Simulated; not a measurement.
**MnSiNi (Pnma) at 2 levels of theory**

One geometry, relaxed with PBE; plane waves with PAW potentials, scalar-relativistic. Collinear spin, ending at 11.2 μB a primitive cell. Gaps are the least over mesh and band path; pressure is positive in compression.

Space group Pnma (No. 62). a = 5.856 Å, b = 3.557 Å, c = 6.896 Å, α = 90.00°, β = 90.00°, γ = 90.00°
| atom | site | symmetry | x | y | z |
| --- | --- | --- | --- | --- | --- |
| Mn | 4c | .m. | 0.9684 | 0.7500 | 0.8276 |
| Si | 4c | .m. | 0.7580 | 0.2500 | 0.6295 |
| Ni | 4c | .m. | 0.1430 | 0.2500 | 0.5588 |

```csv
level,cutoff (eV),k mesh,gap (eV),pressure (GPa),largest moment (μB)
PBE,420,6×10×6,0,0.0,2.69
```

Problem. What comes out on the same cell with r2SCAN?

Solution.
```json
{"level": "r2SCAN", "cutoff (eV)": "500", "k mesh": "6×10×6", "gap (eV)": "0", "pressure (GPa)": "-0.6", "largest moment (μB)": "3.13"}
```

The state reached may not be the lowest one.

It was relaxed from a Materials Project cell.

Timing: 3 of the runs behind this (inputs of 12 atoms) needed 2.4 to 9.3 min of wall time each, on 4 threads of Arm Neoverse V2. Of these: PBE cell relaxation, 4.3 min; r2SCAN single point, 9.3 min. Each time covers all that its run computed. The hosts were shared, so the times are rough. The program was a development build.
